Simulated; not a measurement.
The system is EuS.

```
Eu S
1.0
     0.00000    2.97850    2.97850
     2.97850    0.00000    2.97850
     2.97850    2.97850    0.00000
Eu S
1 1
Direct
  0.00000 0.00000 0.00000
  0.50000 0.50000 0.50000
```

Base run:

- Program: an electronic-structure code
- Functional: LDA
- Potentials or basis: JTH PAW LDA
- Cutoff: 750 eV
- Density cutoff: 3750 eV
- k mesh: 8 × 8 × 8
- Occupations: fermi-dirac, width 0.05 eV
- Spin: collinear spin, ferromagnetic start
- Starting moments: [7.0, 0.0] μB

Its results: band gap on the k mesh none (metal or under the smearing width); pressure -8.1 GPa; net moment 6.94 μB per cell; site moments Eu +6.69; S -0.05 μB.

Q: The run is repeated on the same cell with these changes: potentials or basis from JTH PAW LDA to built-in PAW; cutoff from 750 eV to 420 eV (not typed: the program's choice for these potentials); hubbard terms from none to Eu f U = 4 eV; hubbard projectors from none to ortho-atomic (the default). What comes out?

A: Band gap on the k mesh 0.07 eV, indirect (least direct gap 0.37 eV); pressure -4.8 GPa; net moment 7.00 μB per cell; site moments Eu +6.84; S -0.06 μB.

Caveats: spin-orbit coupling is left out, which moves the levels of the heavy elements; a cell with one magnetic atom can't hold antiferromagnetic order, which such compounds often take; without U or exact exchange the f levels are misplaced, which can close gaps and shift moments and volumes (some runs); the magnetic or orbital state may not be the lowest (some runs); the PAW data sets come from PBE, with cores solved anew for the run's functional, which leaves a small shift of forces and pressure (some runs).

Wall-clock times with 2 atoms in the input: LDA+U band structure, 11 s; LDA band structure, 12 s. They ran on 2 threads of Arm Neoverse V1. Launch command: `dft run input.yaml --threads 2 --pin off --max-ram 5120MiB --backend cpu --events-out ev --progress --plain --runs-dir out`. This isn't a like-for-like benchmark. The hosts were shared, so the times are rough. The program was a development build.
